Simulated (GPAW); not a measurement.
Input of a GPAW 26.7.0 run:

Contents of run.py:

```python
import numpy as np
from ase.dft.bandgap import bandgap
from ase.io import write
from ase.spacegroup import crystal
from ase.units import GPa
from gpaw import GPAW, PW
from gpaw.spinorbit import soc_eigenstates

# Nb 4a
# C 4b
atoms = crystal(['Nb', 'C'],
                basis=[[0.0, 0.0, 0.0],
                       [0.5, 0.0, 0.0]],
                spacegroup=225, setting=1,  # Fm-3m
                cellpar=[4.4691, 4.4691, 4.4691, 90.0, 90.0, 90.0],
                primitive_cell=True)

calc = GPAW(mode=PW(800),
            xc='PBE',
            kpts={'size': (8, 8, 8), 'gamma': True},
            occupations={'name': 'fermi-dirac', 'width': 0.05},
            nbands=19,
            convergence={'density': 1e-05, 'energy': 1e-05},
            maxiter=150,
            txt='gpaw.txt')
atoms.calc = calc
energy = atoms.get_potential_energy()
forces = atoms.get_forces()
stress = atoms.get_stress()
calc.write('gs.gpw')
write('result.traj', atoms)
print(f'Energy: {energy:.6f} eV')
print('Forces (eV/A):')
print(forces.round(4))
print('Stress (GPa):', (stress / GPa).round(3))
print('Fermi level:', round(calc.get_fermi_level(), 4), 'eV')
print(f'Gap: {bandgap(calc)[0]:.4f} eV, direct: {bandgap(calc, direct=True)[0]:.4f} eV')

path = atoms.cell.bandpath('GXWKGLUWLK,UX', npoints=100, eps=1e-4)
bs_calc = calc.fixed_density(kpts=path, symmetry='off', nbands=28,
                             convergence={'bands': 'CBM+6.0', 'eigenstates': 1e-6}, txt='bands.txt')
bs = bs_calc.band_structure()
bs.write('bs.json')
print(f'Gap on the path: {bandgap(bs_calc)[0]:.4f} eV')

soc = soc_eigenstates(bs_calc, theta=0, phi=0)
np.savetxt('soc_bands.dat', soc.eigenvalues(), fmt='%.4f')
mesh = soc_eigenstates('gs.gpw', theta=0, phi=0)
np.savetxt('soc_mesh.dat', mesh.eigenvalues(), fmt='%.4f')
print('Fermi level with spin-orbit coupling:', round(mesh.fermi_level, 4), 'eV')
```

Potentials or basis: GPAW PAW data sets (gpaw-data 1.2.1), pw.

Launch:

```console
$ OMP_NUM_THREADS=1 python run.py
```

What does it give for the band gap along the path?

None (metal or under the smearing width).

Predict the pressure.

1.7 GPa.

Levels at the corners of the path, in eV from the Fermi level:
| point | band 13 | band 14 | band 15 | band 16 | band 17 | band 18 | band 19 | band 20 |
| --- | --- | --- | --- | --- | --- | --- | --- | --- |
| Γ | -1.48 | -1.48 | -1.38 | -1.38 | -0.39 | -0.39 | -0.32 | -0.32 |
| X | -4.00 | -4.00 | -1.51 | -1.51 | -1.36 | -1.36 | 1.85 | 1.85 |
| W | -4.59 | -4.59 | -4.43 | -4.43 | 1.40 | 1.40 | 1.41 | 1.41 |
| K | -4.35 | -4.35 | -3.61 | -3.61 | -0.43 | -0.43 | 2.34 | 2.34 |
| Γ | -1.48 | -1.48 | -1.38 | -1.38 | -0.39 | -0.39 | -0.32 | -0.32 |
| L | -5.25 | -5.25 | -5.22 | -5.22 | 1.99 | 1.99 | 2.00 | 2.00 |
| U | -4.35 | -4.35 | -3.61 | -3.61 | -0.43 | -0.43 | 2.34 | 2.34 |
| W | -4.59 | -4.59 | -4.43 | -4.43 | 1.40 | 1.40 | 1.41 | 1.41 |
| L | -5.25 | -5.25 | -5.22 | -5.22 | 1.99 | 1.99 | 2.00 | 2.00 |
| K | -4.35 | -4.35 | -3.61 | -3.61 | -0.43 | -0.43 | 2.34 | 2.34 |
| U | -4.35 | -4.35 | -3.61 | -3.61 | -0.43 | -0.43 | 2.34 | 2.34 |
| X | -4.00 | -4.00 | -1.51 | -1.51 | -1.36 | -1.36 | 1.85 | 1.85 |

Caveat: spin-orbit coupling was added after a scalar SCF, so levels and gaps hold it while energy, forces, pressure and moments don't; this program's spin-orbit splittings come out too wide for heavy elements.

The PBE band structure behind this (2 atoms in its input) needed 46 s (wall time) on one thread of Arm Neoverse V1. The host was shared with other jobs.
